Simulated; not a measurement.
Theory: DFT PBE, scalar-relativistic, plane waves, PAW.

Cutoff 420 eV; k points 9×9×9 on the computed 4-atom cell (Γ-centred); Gaussian smearing, width 0.02 eV; no spin polarisation.

Structure with the computed forces (eV/Å) in the last three columns:

```xyz
4
Lattice="1.4557 0.8404 4.8220 -1.4557 0.8404 4.8220 0.0000 -1.6808 4.8220" Properties=species:S:1:pos:R:3:forces:R:3 pbc="T T T" pressure_GPa=6.38
Li    0.0000    0.1500    0.0000    0.0000   -0.1620    0.0100
Ga    0.0000    0.0000    7.2330    0.0000    0.0670    0.0020
O     0.0000    0.0000    3.4964    0.0000    0.0700    0.2520
O     0.0000    0.0000   10.9696    0.0000    0.0250   -0.2640
```

Stress tensor (GPa, compression positive):

```
 6.66  0.00  0.00
 0.00  6.97 -0.13
 0.00 -0.13  5.50
```

Time and hardware: the PBE single point behind this (4 atoms in its input) needed 23 s of wall time on one thread (processor not recorded). The program was a development build.
